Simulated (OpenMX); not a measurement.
## TlBiSe2 under changes of volume

One of the cells (30.115 Å³/atom); the others are scaled copies at fixed shape and fractional positions:

```
CELL_PARAMETERS angstrom
2.14116 1.23620 7.58498
-2.14116 1.23620 7.58498
0.00000 -2.47240 7.58498
ATOMIC_POSITIONS crystal
Bi 0.00000 0.00000 0.00000
Tl 0.50000 0.50000 0.50000
Se 0.26120 0.26120 0.26120
Se 0.73880 0.73880 0.73880
```

The cell comes from a database or a generator and needn't be the stable form of this composition.

| Item | Value |
| --- | --- |
| Program | OpenMX 3.8.5 |
| Functional | PBE |
| Potentials or basis | OpenMX 2013 PBE set, Bi8.0-s3p2d2f1, Tl8.0-s3p2d2f1, Se7.0-s3p2d2, fixed grid of 49 × 49 × 49 points |
| k mesh | 7 × 7 × 7 |
| Occupations | fermi-dirac, width 0.05 eV |
| Spin | no spin polarisation |

```tsv
volume (Å³/atom)	energy over the lowest point (meV/atom)	largest force (eV/Å)
28.308	?	?
28.911	40.48	0.427
29.513	24.73	0.317
30.115	13.25	0.214
30.717	5.51	0.116
31.320	1.23	0.028
31.922	0.00	0.054
```

**Question.** What does the run at 28.308 Å³/atom give?

**Answer.** Energy over the lowest point 60.85 meV/atom; largest force 0.549 eV/Å.

Worked out: A Birch-Murnaghan fit of order 3 (a polynomial in V^(-2/3)) to the other rows has its minimum at 31.88 Å³/atom with B0 = V·E''(V) = 39 GPa and B' = 4.6 at fixed shape and positions, which overstates the stiffness. It gives 60.97 meV/atom at 28.308 Å³/atom, against the run's 60.85.

Energies are extrapolated to zero smearing.

Caveats: the basis has few d functions beyond the semicore shells, which can make volumes several per cent too large; the basis of atomic orbitals isn't converged, which shifts pressures, moduli and gaps.

Run times: 7 timed runs behind this (PBE single point; inputs of 4 atoms) took 5 to 6.8 min of wall time each (median 6.3 min), on one thread of AMD EPYC 7571 or Intel Xeon at 2.7 GHz. Launch command: `openmx TlBiSe2.dat -nt 1 > TlBiSe2.std`. The hosts were shared, so the times are rough.
